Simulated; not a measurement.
## Does relaxation matter for the field gradients of H3OF?

Start: an entry of the Crystallography Open Database (COD), taken as it stands.

Space group Pnma (No. 62); a = 6.2100, b = 4.1720, c = 6.1950 Å.

| site | Wyckoff | site symmetry | x | y | z |
| --- | --- | --- | --- | --- | --- |
| H1 | 8d | 1 | 0.3960 | 0.4540 | 0.2620 |
| H9 | 4c | .m. | 0.3070 | 0.2500 | 0.0530 |
| O | 4c | .m. | 0.4113 | 0.2500 | 0.1755 |
| F | 4c | .m. | 0.3510 | 0.7500 | 0.3779 |

One atom of each set is listed.

Method: Kohn–Sham DFT, PBE, plane waves and PAW, scalar-relativistic, 420 eV cutoff, Γ-centred 4×5×4 k-points, Fermi–Dirac smearing 0.02 eV.

The largest force at the start is 1.2 eV/Å. Relaxing the ions at fixed cell moves them by 0.051 Å at most (atom 2, H) and 0.039 Å rms.

```csv
site,moved (Å),first shell before,first shell after,V_zz before (10²¹ V/m²),η before
H1,0.051,1 O at 1.01 Å,1 O at 1.04 Å,2.38,0.15
H9,0.043,1 O at 1.00 Å,1 O at 1.04 Å,2.66,0.16
O,0.023,3 H at 1.00–1.01 Å,3 H at 1.04 Å,-13.12,0.05
F,0.007,3 O at 2.46 Å; also 3 H at 1.46 Å,3 O at 2.46–2.47 Å; also 3 H at 1.43–1.44 Å,-6.37,0.08
```

(1) How do the gradients change?

## Answers

(1) 

```
site  V_zz after  η after  change of V_zz
  H1        1.89     0.15           -0.49
  H9        1.84     0.18           -0.82
   O      -11.62     0.03           +1.50
   F       -6.87     0.03           -0.50
```

The largest change of V_zz is on O, from -13.12 to -11.62. In per cent, |V_zz| changes by -31 to -21 on H, -11 on O, +8 on F (all sites that start above 0.5). The bonds to hydrogen get longer (H–O from 1.01 to 1.04 Å), and the gradient at hydrogen falls steeply with it.

Before: At this cell the principal stresses reach 6 GPa in size with PBE, which can matter for small gradients.

Cost: of two timed runs behind this (inputs of 20 atoms), the shorter took 16 s of wall time and the longer 56 s, on one thread of Arm Neoverse V2. Launch command: `dft run input.yaml --threads 1 --pin off --max-ram 2560MiB --backend cpu --events-out ev --progress --plain --runs-dir out`. The hosts were shared, and the program was a development build.
